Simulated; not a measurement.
**Calculated V-51 nuclear quadrupole resonance for VOF3**

Cell: a computed structure from the Materials Project (it need not be an observed phase), atoms as given.

```
CELL_PARAMETERS angstrom
5.42050 0.00000 0.00000
0.33313 5.58230 0.00000
0.01383 0.10994 9.56145
ATOMIC_POSITIONS crystal
V 0.05483 0.04469 0.00972
V 0.54904 0.47500 0.99160
V 0.45562 0.96253 0.50537
V 0.96544 0.45338 0.49419
O 0.22102 0.27548 0.03717
O 0.80266 0.22734 0.46696
O 0.22763 0.79672 0.53154
O 0.72558 0.22579 0.96978
F 0.28271 0.79545 0.03354
F 0.43288 0.04367 0.32580
F 0.55410 0.50366 0.17547
F 0.09392 0.51543 0.32804
F 0.91007 0.97578 0.17060
F 0.27668 0.27597 0.54321
F 0.70816 0.71317 0.45678
F 0.05805 0.00784 0.82614
F 0.92300 0.51582 0.67408
F 0.39591 0.51231 0.82869
F 0.59338 0.98666 0.67222
F 0.76932 0.69331 0.95910
```

Atoms are numbered from 1 in the order listed; like atoms form one site, named after its first atom.

Method: Kohn–Sham DFT, PBE, plane waves and PAW, scalar-relativistic, 420 eV cutoff, Γ-centred 4×4×2 k-points, Fermi–Dirac smearing 0.02 eV.

V-51: I = 7/2, Q = -52.00 mb (year-2017 value). Static lattice, zero field.

Task: At which frequencies do the V-51 NQR lines lie?

Result: For I = 7/2 and η = 0 the lines are |C_Q|/14 times 1, 2 and 3; η shifts the lowest up most. At large η the states mix, and weaker lines appear at sums of the main ones; lines under 5 % of the strongest are left out.

| site | atoms | V_zz (10²¹ V/m²) | C_Q (MHz) | η | line frequencies (MHz) |
| --- | --- | --- | --- | --- | --- |
| V1 | 1 | -6.34 | 7.97 | 0.72 | 1.03, 1.20, 1.61, 2.23 |
| V2 | 2 | -7.59 | 9.55 | 0.92 | 1.26, 1.71, 1.86 |
| V3 | 3 | 10.56 | -13.3 | 0.54 | 1.64, 1.74, 2.76, 3.39 |
| V4 | 4 | 10.53 | -13.2 | 0.57 | 1.70, 1.73, 2.74, 3.43 |

The largest force is 1.3 eV/Å, so the atoms aren't at the calculated equilibrium and relaxing them would move these values.

Cost: the run behind this (20 atoms in its input) took 54 s (wall time) on one thread of Intel Xeon 6975P-C (Granite Rapids). The command was `dft run input.yaml --threads 1 --pin off --max-ram 2560MiB --backend cpu --events-out ev --progress --plain --runs-dir out`. The host was shared with other jobs. The program was a development build.
